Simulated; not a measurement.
# EuSe: energy of spin spirals, part 2 of 2

Is the ferromagnetic state of EuSe stable against spirals with wavevectors from Γ to L? The runs shown use LAPW. Companion runs by PAW are cited.

DFT LDA; a database cell (COD).

## Step 4: Spiral at 0.667 of the way from Γ to L, LAPW

The input, input.yaml:

```yaml
crystal:
  lattice:
    - [0.0, 3.0955, 3.0955]
    - [3.0955, 0.0, 3.0955]
    - [3.0955, 3.0955, 0.0]
  atoms:
    - { symbol: Eu, position: [0.0, 0.0, 0.0], spin: 6.8, spin_axis: [1.0, 0.0, 0.0] }
    - { symbol: Se, position: [0.5, 0.5, 0.5] }
magnetization:
  noncollinear: true
  spin_spiral: { q: [0.3333333333, 0.3333333333, 0.3333333333] }
kpoints:
  mp_grid: { grid: [12, 12, 12] }
scf:
  occupations: { method: fermi_dirac, width: 0.05 }
hamiltonian:
  xc: lda
  pseudopotentials: { kind: all_electron, lapw: { basis_error: 0.001 } }
output:
  eigenvalues: false
```

Launch:

```bash
$ dft run input.yaml --threads 2 --pin off --max-ram 5120MiB --backend cpu --events-out ev --progress --plain --runs-dir out
```

Output:

```text
settings of this run that can trade accuracy for cost: output.eigenvalues: false. Do not mix this run's numbers with those of runs without the same settings; the input reference describes each key
LAPW: plane waves up to 7.518 Å⁻¹, error target 1.0e-3 eV per atom; small_component_spin mean_spin; Se in spheres of 1.374 Å, 24 of its electrons in bands, Dirac shells []; Eu in spheres of 1.722 Å, 33 of its electrons in bands, Dirac shells []
Engine: dft
Pseudopotentials: kind: all_electron
Pseudopotential: Eu, LAPW, valence charge 33, Koelling and Harmon's equation, gaussian nucleus
Pseudopotential: Se, LAPW, valence charge 24, Koelling and Harmon's equation, gaussian nucleus
Functional definition: SPW92
  exchange = slater_x
  correlation = pw_c
Crystal: 2 atoms, lattice volume = 59.323 Å³
Basis set: ecut = 215.35956895011563 eV, 453 PW (Γ), exchange–correlation at level 2
Bands: 70, of which v1, the nominal top of the filled ones, is band 57 counted from 1 (56 counted from 0)
Symmetry: 6 space group operations
k-points: 189 of 1728
Spin spiral: q = (0.3333333333, 0.3333333333, 0.3333333333) of the reciprocal vectors; moments are told in the frame that turns with it, a site's in that at the site
Non-local potential: Eu, projectors of the file, none
Non-local potential: Se, projectors of the file, none
Initial density: superposition of atomic densities (chi_scale 0.1, normalization cell)
Starting moments: Σ|m| = 6.8 μB on 1 of 2 sites
Initial wavefunctions: plane waves of lowest kinetic energy (no species holds an atomic orbital)
Functional: x = slater, c = lda
iter 1 solved again at ethr=1.62e-3 eV; its pass at ethr=1.00e-1 eV (dr2=9.22e-1 eV) is discarded
SCF iter   1: F=—  HF=-360915.021965 eV  |F-HF|=—  |Δ(HF+E_count)|=         —  Δρ=2.49e-2  dr2=9.23e-1  dr2_m=3.03e-3  ethr=1.62e-3  |M|=6.57e0 ∫|m|=6.73e0 μB  β_m=0.30  ⟨swp⟩=2.0  Hψ=80606  notcnv=0
preconditioner: auto → Kerker (q_TF=auto, 2.710 Å⁻¹)  [metal: Δε(μ)=0.001 eV  Ē_g=11.136 eV  σ=0.050 eV  W_gap=0.00  n_scr=14 (ndim 8)  ℏωp=22.1 eV  f_vac=0.039  D(μ)=4.08/eV (n_scr^D=58)]
spin=Noncollinear: Kerker preconditioning applied to the charge; magnetization (m_x, m_y, m_z) channels mix plain (no charge-response kernel on spin).
SCF iter   2: F=—  HF=-360915.028822 eV  |F-HF|=—  |Δ(HF+E_count)|=   6.86e-3  Δρ=1.63e-2  dr2=3.55e-1  dr2_m=9.62e-3  ethr=1.62e-3  |M|=6.90e0 ∫|m|=7.08e0 μB  β_m=1.00  ⟨swp⟩=2.7  Hψ=42199  notcnv=0
preconditioner: auto → none  [insulator: Δε(μ)=0.732 eV  Ē_g=11.073 eV  σ=0.050 eV  W_gap=1.00  n_scr=14 (ndim 8)  ℏωp=22.1 eV  f_vac=0.045  D(μ)=0.00/eV (n_scr^D=0)  ε∞_Penn≈5.0]
SCF iter   3: F=—  HF=-360914.698474 eV  |F-HF|=—  |Δ(HF+E_count)|=   3.30e-1  Δρ=9.00e-3  dr2=9.89e-2  dr2_m=4.62e-4  ethr=6.22e-4  |M|=6.85e0 ∫|m|=7.03e0 μB  β_m=0.30  ⟨swp⟩=2.0  Hψ=40954  notcnv=0
SCF iter   4: F=—  HF=-360914.686336 eV  |F-HF|=—  |Δ(HF+E_count)|=   1.21e-2  Δρ=5.25e-3  dr2=1.68e-2  dr2_m=3.80e-3  ethr=1.73e-4  |M|=6.73e0 ∫|m|=6.92e0 μB  β_m=0.30  ⟨swp⟩=2.0  Hψ=40577  notcnv=0
SCF iter   5: F=—  HF=-360914.715513 eV  |F-HF|=—  |Δ(HF+E_count)|=   2.92e-2  Δρ=3.05e-3  dr2=9.16e-3  dr2_m=1.99e-4  ethr=2.94e-5  |M|=6.88e0 ∫|m|=7.07e0 μB  β_m=1.00  ⟨swp⟩=3.0  Hψ=44208  notcnv=0
iter 6 solved again at ethr=1.49e-7 eV; its pass at ethr=1.61e-5 eV (dr2=8.52e-5 eV) is discarded
SCF iter   6: F=—  HF=-360914.668699 eV  |F-HF|=—  |Δ(HF+E_count)|=   4.68e-2  Δρ=2.28e-3  dr2=8.49e-5  dr2_m=7.21e-4  ethr=1.49e-7  |M|=6.81e0 ∫|m|=7.00e0 μB  β_m=0.30  ⟨swp⟩=2.1  Hψ=69661  notcnv=0
SCF iter   7: F=—  HF=-360914.678739 eV  |F-HF|=—  |Δ(HF+E_count)|=         —  Δρ=1.78e-3  dr2=3.42e-6  dr2_m=4.38e-4  ethr=1.49e-7  |M|=6.80e0 ∫|m|=7.00e0 μB  β_m=0.30  ⟨swp⟩=2.2  Hψ=40720  notcnv=0
the basis was enlarged: its passes take 11.1 MiB over the memory plan, 2 of 2 planned eigensolver slots
SCF iter   8: F=—  HF=-360914.679624 eV  |F-HF|=—  |Δ(HF+E_count)|=   8.85e-4  Δρ=1.31e-3  dr2=1.48e-5  dr2_m=2.37e-4  ethr=6.00e-9  |M|=6.80e0 ∫|m|=6.99e0 μB  β_m=0.30  ⟨swp⟩=3.0  Hψ=43176  notcnv=0
SCF iter   9: F=—  HF=-360914.679997 eV  |F-HF|=—  |Δ(HF+E_count)|=   3.73e-4  Δρ=6.95e-4  dr2=8.52e-6  dr2_m=6.77e-5  ethr=6.00e-9  |M|=6.81e0 ∫|m|=7.00e0 μB  β_m=1.00  ⟨swp⟩=3.0  Hψ=43302  notcnv=0
SCF iter  10: F=—  HF=-360914.680369 eV  |F-HF|=—  |Δ(HF+E_count)|=   3.72e-4  Δρ=1.29e-4  dr2=2.39e-6  dr2_m=3.71e-6  ethr=6.00e-9  |M|=6.81e0 ∫|m|=7.00e0 μB  β_m=0.30  ⟨swp⟩=3.0  Hψ=43342  notcnv=0
SCF iter  11: F=—  HF=-360914.680370 eV  |F-HF|=—  |Δ(HF+E_count)|=   1.08e-6  Δρ=7.40e-5  dr2=2.81e-7  dr2_m=9.07e-7  ethr=4.20e-9  |M|=6.81e0 ∫|m|=7.00e0 μB  β_m=0.30  ⟨swp⟩=3.0  Hψ=41932  notcnv=0
Mixer restart at iter 11: flushing history
spin-set hold released at iteration 11 (site moments contracting): the magnetisation degrees of freedom join the quasi-Newton model from the next iteration; the mixer history was flushed
SCF iter  12: F=—  HF=-360914.680375 eV  |F-HF|=—  |Δ(HF+E_count)|=   5.36e-6  Δρ=6.87e-5  dr2=1.96e-6  dr2_m=1.08e-6  ethr=4.93e-10  |M|=6.81e0 ∫|m|=7.00e0 μB  β_m=0.65  ⟨swp⟩=3.0  Hψ=43184  notcnv=0  recentre
SCF iter  13: F=—  HF=-360914.680411 eV  |F-HF|=—  |Δ(HF+E_count)|=   3.61e-5  Δρ=1.19e-4  dr2=1.34e-5  dr2_m=2.12e-6  ethr=4.93e-10  |M|=6.80e0 ∫|m|=7.00e0 μB  β_m=0.82  ⟨swp⟩=3.0  Hψ=43249  notcnv=0
SCF iter  14: F=—  HF=-360914.680380 eV  |F-HF|=—  |Δ(HF+E_count)|=   3.12e-5  Δρ=5.02e-5  dr2=3.20e-6  dr2_m=3.15e-7  ethr=4.93e-10  |M|=6.81e0 ∫|m|=7.00e0 μB  β_m=0.62  ⟨swp⟩=3.0  Hψ=43562  notcnv=0
SCF iter  15: F=—  HF=-360914.680376 eV  |F-HF|=—  |Δ(HF+E_count)|=   4.71e-6  Δρ=1.21e-5  dr2=1.62e-7  dr2_m=1.16e-8  ethr=4.93e-10  |M|=6.81e0 ∫|m|=7.00e0 μB  β_m=0.59  ⟨swp⟩=3.0  Hψ=43184  notcnv=0
SCF iter  16: F=—  HF=-360914.680375 eV  |F-HF|=—  |Δ(HF+E_count)|=   2.42e-7  Δρ=3.88e-6  dr2=2.02e-8  dr2_m=1.72e-9  ethr=2.84e-10  |M|=6.81e0 ∫|m|=7.00e0 μB  β_m=0.57  ⟨swp⟩=3.0  Hψ=41360  notcnv=0
SCF iter  17: F=-360914.680375 eV  HF=-360914.680375 eV  |F-HF|=5.82e-11  |Δ(HF+E_count)|=   4.37e-9  Δρ=9.86e-7  dr2=1.50e-10  dr2_m=2.08e-10  ethr=3.55e-11  |M|=6.81e0 ∫|m|=7.00e0 μB  ⟨swp⟩=2.0  Hψ=40684  notcnv=0
SCF 1 converged in 17 iterations: F = -360914.680375 eV  dr2 = 1.50e-10
WARN: this state was not checked for a lower one beside it: the run's test of it (scf.lower_state_search) could not run behind this SCF: none is made under non-collinear spin (noncollinear)
SCF converged after 17 iterations
Magnetization: |M| = 6.8074 μB,  M = (+6.8074, -0.0000, +0.0000) μB
Absolute magnetization: 7.0036 μB (∫|m|)
  site 0: m = (+6.8688, -0.0000, +0.0000) μB, |m| = 6.8688 μB  (R = 1.72 Å)
  site 1: m = (-0.0250, +0.0000, +0.0000) μB, |m| = 0.0250 μB  (R = 1.37 Å)
Free energy (F): -360914.680375 eV
Harris-Foulkes:  -360914.680375 eV  (|F-HF|=5.82e-11)
Internal energy: -360914.666279 eV  (E = F + TS)
E sigma→0 (E₀):  -360914.673327 eV
Entropy (-TS):   -0.014096 eV (-7.048 meV/atom)
Fermi energy:    11.699659 eV
--- Per-component energies (eV) ---
  E_band       = -4163.791544
  E_kinetic    = 387162.044555
  E_xc         = -8728.885809
  E_electrostatic = -739347.825026  (all electrons and nuclei)
  E_smearing   = -0.014096  (= −TS)
  E_closure    = 0.000000  (closes the sum)
  E_atoms      = -360896.014090  (free atoms, spherical and without spin; not in F)
  Σ components = -360914.680375   (vs F -360914.680375, Δ=0.00e0)
  Basis errors (estimates in eV, not in F): energy 2.0e-4 per atom: plane waves 1.6e-4 (9.1e-5 summed), levels above the bands 4.4e-37, relativity 1.3e-9, radial functions 4.5e-5, core shells 2.5e-8; eigenvalues (radial functions only) 9.0e-7; not estimated: angular momenta, meshes, grids; target (lapw.basis_error) 1.0e-3; muffin-tin radii Se 1.374 Å, Eu 1.722 Å
settings of this run that can trade accuracy for cost: output.eigenvalues: false. Do not mix this run's numbers with those of runs without the same settings; the input reference describes each key
```

Run time: 6.9 min. Hardware: 2 threads of Intel Xeon at 2.60GHz (Ice Lake), shared host; peak memory 1.9 GiB.

Read from it: moment of the cell in the turning frame 6.81 μB; moments (x, y, z) Eu1 (6.87, 0.00, 0.00) μB.

## Step 5: The series in one table

The PAW rows are taken from companion runs at the same settings.

Free energies are per magnetic atom (1 in the cell), from each method's spiral at q = 0. Moments are those in the frame that turns with the spiral.

| run | method | energy from the method's reference (meV/magnetic atom) | total moment (μB) | largest site moment (μB) | cycles | time |
| --- | --- | --- | --- | --- | --- | --- |
| 0 of Γ–L, q = (0.000, 0.000, 0.000) | LAPW | 0.0 | 6.98 | 6.90 | 15 | 2.3 min |
| 0.333 of Γ–L, q = (0.167, 0.167, 0.167) | LAPW | 3.0 | 6.93 | 6.89 | 14 | 5.9 min |
| 0.667 of Γ–L, q = (0.333, 0.333, 0.333) | LAPW | 13.0 | 6.81 | 6.87 | 17 | 6.9 min |
| 0 of Γ–L, q = (0.000, 0.000, 0.000) | PAW | 0.0 | 6.98 | 6.79 | 18 | 38 s |
| 0.167 of Γ–L, q = (0.083, 0.083, 0.083) | PAW | 0.4 | 6.96 | 6.79 | 18 | 99 s |
| 0.333 of Γ–L, q = (0.167, 0.167, 0.167) | PAW | 2.9 | 6.92 | 6.78 | 18 | 1.8 min |
| 0.5 of Γ–L, q = (0.250, 0.250, 0.250) | PAW | 7.9 | 6.87 | 6.78 | 18 | 1.8 min |
| 0.667 of Γ–L, q = (0.333, 0.333, 0.333) | PAW | 13.1 | 6.80 | 6.77 | 18 | 2 min |
| 0.833 of Γ–L, q = (0.417, 0.417, 0.417) | PAW | 16.2 | 6.73 | 6.77 | 18 | 1.8 min |
| 1 of Γ–L, q = (0.500, 0.500, 0.500) | PAW | 17.3 | 6.64 | 6.77 | 18 | 98 s |

## Step 6: Outcome

This closing draws on all 2 parts.

| quantity | value |
| --- | --- |
| lowest of the spirals run (LAPW) | 0 of Γ–L, +0.0 meV |
| energy at 0.667 of Γ–L (LAPW) | +13.0 meV |
| lowest of the spirals run (PAW) | 0 of Γ–L, +0.0 meV |
| energy at 1 of Γ–L (PAW) | +17.3 meV |

By LAPW the energy rises from q = 0 on, to +13.0 meV a magnetic atom at 0.667 of the way: along this line the ferromagnet is stable. No U acts on the open f shell, so these are results of the method and may differ from the real material's. Other magnetic orders may lie lower; this is the state that the run reached. The k mesh (12×12×12) wasn't tested for convergence.
